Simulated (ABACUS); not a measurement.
SiC (Moissanite 3C):

```xyz
2
Lattice="0.0000 2.1790 2.1790 2.1790 0.0000 2.1790 2.1790 2.1790 0.0000" Properties=species:S:1:pos:R:3 pbc="T T T"
Si    0.0000    0.0000    0.0000
C     3.2685    3.2685    3.2685
```

```yaml
Program: ABACUS 3.10.1
Task: single point
Functional: PBE
Potentials_or_basis: PseudoDojo NC SR 0.4.1 PBE standard
Cutoff: 1361 eV
Density_cutoff: 5442 eV
Basis: DZP LCAO (the cutoffs set its grid)
k_mesh: 10 × 10 × 10
Occupations: fermi-dirac, width 0.05 eV
Spin: no spin polarisation
```

On this cell: pressure 7.2 GPa; largest force zero by symmetry; band gap on the k mesh 1.37 eV, indirect (least direct gap 4.58 eV).

The same run follows on a disturbed copy (atoms moved at random, drawn with an rms of 0.05 Å):

```
Si C
1.0
     0.00000    2.17900    2.17900
     2.17900    0.00000    2.17900
     2.17900    2.17900    0.00000
Si C
1 1
Direct
  0.02300 0.97553 0.99719
  0.78305 0.74500 0.74190
```

**Question.** What does the disturbed cell give?

**Answer.** The energy moves by +27.5 meV/atom; pressure 7.9 GPa; largest force 1.552 eV/Å; band gap on the k mesh 1.04 eV, indirect (least direct gap 4.41 eV).

Forces in eV/Å, atoms in the order of the input:
```
Si   0.690  0.361  1.343
C   -0.690 -0.361 -1.343
```

Stress tensor (GPa, compression positive):
```
8.02 5.09 1.43
5.09 8.19 2.62
1.43 2.62 7.39
```

Caveats: the atomic orbitals were generated for these runs and aren't a published set; the basis of atomic orbitals isn't converged, which shifts pressures, moduli and gaps.

A k mesh can miss the band edges.

Timing: of two timed runs behind this (PBE single point; inputs of 2 atoms), the shorter took 3.5 s of wall time and the longer 8 s, on 4 MPI ranks of AMD EPYC 7B13 (Zen 3). Launch command: `OMP_NUM_THREADS=1 mpirun -np 4 abacus > log`. The hosts were shared with other jobs.
